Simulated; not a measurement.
Ca2AsI: moving As off its site

Ca2AsI, R-3m, a = 4.397 Å, c = 22.290 Å (as given, not relaxed at this level: -0.2 GPa, forces to 0.03 eV/Å). The structure is a COD entry; whether it is the stable form wasn't checked. The program: r2SCAN, PAW, 500 eV, Γ-centred 6×6×6 mesh on 4 atoms, Gaussian smearing 0.05 eV; no spin polarisation.

```yaml
crystal:
  lattice:
    - [2.19850, 1.26930, 7.43000]
    - [-2.19850, 1.26930, 7.43000]
    - [0.00000, -2.53861, 7.43000]
  atoms:
    - { symbol: Ca, position: [0.23130, 0.23130, 0.23130] }
    - { symbol: Ca, position: [0.76870, 0.76870, 0.76870] }
    - { symbol: As, position: [0.50000, 0.50000, 0.50000] }
    - { symbol: I, position: [0.00000, 0.00000, 0.00000] }
```

Atom 3 (As) moves by x along the unit vector (0.000, 0.000, 1.000), with its periodic images; all else is held. y is the free energy of the cell over the start, F the force along the path summed over the moved atoms. Symmetry makes y even in x.

```tsv
x (Å)	y (meV)	F (eV/Å)
-0.5000	?	?
-0.2500	167.0	1.32
0.0000	0.0	0.00
0.0625	10.5	-0.34
0.1250	42.1	-0.67
0.1875	94.3	-1.00
0.3125	259.4	-1.63
0.3750	370.8	-1.93
0.4375	500.5	-2.21
```

Q: Fit y = c2 x² + c4 x⁴ to the energies of the other rows, give the force constant, and predict energy and force of the missing row.

A: Least squares on the rows shown. y = 2699.0 x² − 439.90 x⁴. The force constant is 2 c2 = 5.40 eV/Å² (for all images moving together, not for a lone atom). The force −dy/dx at the missing row is 2.48 eV/Å (computed 2.48). At x = -0.5000 the fit asked for gives 647.3 meV. The run gave 647.3 meV, the same to the digits shown.

Time and hardware: 9 of the runs behind this (r2SCAN single point; inputs of 4 atoms) took 16 to 35 s of wall time each (median 25 s), on one thread of Arm Neoverse V2. Launch command: `dft run input.yaml --threads 1 --pin off --max-ram 2560MiB --backend cpu --events-out ev --progress --plain --runs-dir out`. The hosts were shared, so the times are rough. The program was a development build.
